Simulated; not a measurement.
Write the native input for the program that does the following.

```
Task                : relaxation of cell and atoms
Functional          : PBEsol
Potentials or basis : all-electron LAPW, scalar-relativistic
Basis error allowed : 0.001 eV/atom
k mesh              : 7 × 7 × 7
Occupations         : fermi-dirac, width 0.05 eV
Spin                : no spin polarisation
Target pressure     : 10 GPa
```

RbBr:

```
CELL_PARAMETERS angstrom
0.00000 3.42700 3.42700
3.42700 0.00000 3.42700
3.42700 3.42700 0.00000
ATOMIC_POSITIONS crystal
Rb 0.00000 0.00000 0.00000
Br 0.50000 0.50000 0.50000
```

The input as run:

input.yaml

```yaml
crystal:
  lattice:
    - [0.0, 3.427, 3.427]
    - [3.427, 0.0, 3.427]
    - [3.427, 3.427, 0.0]
  atoms:
    - { symbol: Rb, position: [0.0, 0.0, 0.0] }
    - { symbol: Br, position: [0.5, 0.5, 0.5] }
kpoints:
  mp_grid: { grid: [7, 7, 7] }
scf:
  occupations: { method: fermi_dirac, width: 0.05 }
hamiltonian:
  xc: pbesol
  pseudopotentials: { kind: all_electron, lapw: { basis_error: 0.001 } }
output:
  forces: true
  stress: true
relax:
  f_tol: 0.01
  max_steps: 60
  cell: { p_target: 10 }
```

Potentials or basis: all-electron LAPW, scalar-relativistic.

Run with:

```bash
$ dft run input.yaml --threads 1 --pin off --max-ram 3072MiB --backend cpu --events-out ev --progress --plain --runs-dir out
```

It gave:

```
Relaxed volume                                         : 29.18 Å³/atom
Relaxed cell                                           : a = 4.354 Å, b = 4.354 Å, c = 4.354 Å, α = 60.00°, β = 60.00°, γ = 60.00°
Space group after relaxing (to 0.05 Å)                 : Fm-3m (No. 225)
Energy change on relaxing (the enthalpy is what falls) : +246.2 meV/atom
Ionic steps                                            : 6
Pressure after relaxing                                : 10.0 GPa
Band gap on the k mesh                                 : 4.90 eV
```

Caveat: the volume moved by over 15 %; an odd mesh through Γ misses points on the zone boundary, where band edges often lie.

It took 12 s on 1 thread of Intel(R) Xeon(R) Platinum 8488C (Sapphire Rapids), on a shared host, peak memory 0.31 GiB.
